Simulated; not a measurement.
**Structures of TaSe2: which is lowest?**

Plane-wave DFT with scalar-relativistic PAW potentials, cutoff 420 eV, Γ-centred meshes chosen by cell and gap, Gaussian smearing with energies taken to zero width. Every cell was relaxed (cell and atoms) in a run of its own, within the symmetry of its start. Functional: LDA.

Relaxed structures (starts from databases or built by putting these elements on another compound's sites):
A. P6_3/mmc, 12 atoms in the computed cell, a = 3.397 Å, c = 24.333 Å; sites (symmetry × multiplicity) Ta -3m. × 2 + -6m2 × 2, Se 3m. × 4 + 3m. × 4; start: database
B. P6_3/mmc, 6 atoms in the computed cell, a = 3.391 Å, c = 12.631 Å; sites (symmetry × multiplicity) Ta -6m2 × 2, Se 3m. × 4; start: database

Rank them by energy. Could pressure change the order?

```csv
structure,group,E − E(lowest) (meV/atom),V (Å³/atom),gap on mesh (eV)
A,P6_3/mmc,0.0,20.27,0.00
B,P6_3/mmc,6.6,20.96,0.00
```

A is lowest, 7 meV/atom under B. The lowest is also the densest of these, so pressure wouldn't bring one of the others in at first order. Other structures may lie lower than all of these, and vibrations aren't counted.

Spin-orbit coupling is left out, which matters for the bands of heavy elements. Each cell of TaSe2 holds layers, and where no dispersion correction was added their binding is poorly described.

Of two timed runs behind this (LDA cell relaxation; inputs of 6 to 12 atoms), the shorter took 11 s of wall time and the longer 3.2 min, on 2 to 4 threads of Arm Neoverse V2 or Intel Xeon Platinum 8259CL (Skylake/Cascade Lake). The hosts were shared, so the times are rough. The program was a development build.
